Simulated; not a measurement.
A generator proposed this cell of AlCu3.

```
Al Cu
1.0
     4.13098    0.00000    0.00000
    -2.06549    3.57753    0.00000
     0.00000    0.00000    4.48608
Al Cu
1 3
Cartesian
  0.0000 0.0000 0.0000
  2.1694 0.0000 0.0000
  -1.0847 1.8787 0.0000
  0.9808 1.6988 0.0000
```

The calculation used an electronic-structure code, DFT PBE, scalar-relativistic, plane waves, PAW. Cutoff 420 eV; k points 6×6×4 on the computed 4-atom cell (Γ-centred); Gaussian smearing, width 0.10 eV; no spin polarisation.

Formation energies are uncorrected and refer to the elements' standard structures at the same level.

**Question.** How far from equilibrium is it?

**Answer.** The pressure is 71.8 GPa (the mean over three directions, positive in compression), the largest force is 2.41 eV/Å, and the energy is +2.16 eV/atom against the elements. The shortest distance is 1.96 Å.

**Question.** How much does it gain on relaxing, and where does it end?

**Answer.** Relaxing gains about 2.0 eV/atom (the start's value is from the coarse mesh, so the gain is rough) in 26 ionic steps and ends at +0.20 eV/atom on the finer mesh. The symmetry goes from P-62m (No. 189) to P6/mmm (No. 191). The volume per atom shrinks by 14.3 %, from 16.6 to 14.2 Å³. The shortest distance goes from 1.96 Å (Al–Cu) to 2.51 Å (Al–Cu and Cu–Cu). Conventional cell: a = 5.028 Å, c = 2.595 Å. Around Al lie 6 Cu at 2.51 Å and 2 Al at 2.59 Å; Cu is surrounded by 6 Cu at 2.51–2.59 Å and 2 Al at 2.51 Å.

The last run used a 12×12×18 mesh (in the run's order of axes) for its 4-atom cell and Gaussian smearing of 0.10 eV. The relaxation can't lower the symmetry of the start. A structure relaxed within its symmetry needn't be a true minimum. Another cell of AlCu3 relaxed alike, in Pmmn (a Materials Project cell), lies 0.39 eV/atom lower, so this cell isn't the stable form at this level.

Wall-clock times, where recorded: PBE single point (4 atoms), 4 s; PBE cell relaxation (4 runs, 4 to 8 atoms), 13 s to 8.5 min each. They ran on one thread of Intel Xeon Platinum 8259CL (Skylake/Cascade Lake). Launch command: `dft run input.yaml --threads 1 --pin off --max-ram 2560MiB --backend cpu --events-out ev --progress --plain --runs-dir out`. The times give a sense of scale, and aren't a controlled comparison. The hosts were shared, so the times are rough. The program was a development build.
